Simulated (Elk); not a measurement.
The system is ZnS (Wurtzite-2H).

```
Zn S
1.0
     3.81100    0.00000    0.00000
    -1.90550    3.30042    0.00000
     0.00000    0.00000    6.23400
Zn S
2 2
Direct
  0.66667 0.33333 0.50000
  0.33333 0.66667 0.00000
  0.66667 0.33333 0.88500
  0.33333 0.66667 0.38500
```

Base run:

| Quantity | Value |
| --- | --- |
| Program | Elk 11.2.3 (patched build) |
| Functional | LDA |
| Potentials or basis | APW+lo |
| rgkmax | 8 |
| k mesh | 8 × 8 × 5 |
| Occupations | fermi-dirac, width 0.05 eV |
| Spin | no spin polarisation |

Its results: band gap on the k mesh 1.99 eV, direct; largest force 0.298 eV/Å.

Q: The run is repeated on the same cell with these changes: functional from LDA to PBEsol. What comes out?

A: Band gap on the k mesh 2.11 eV, direct; largest force 0.309 eV/Å.

Not every run made on this cell is shown here.

Wall-clock times with 4 atoms in the input: LDA band structure, 57 s; PBEsol band structure, 59 s. They ran on 8 threads of Arm Neoverse V2. Launch command: `OMP_NUM_THREADS=8 elk`. Each time covers all that its run computed. The hosts were shared with other jobs.
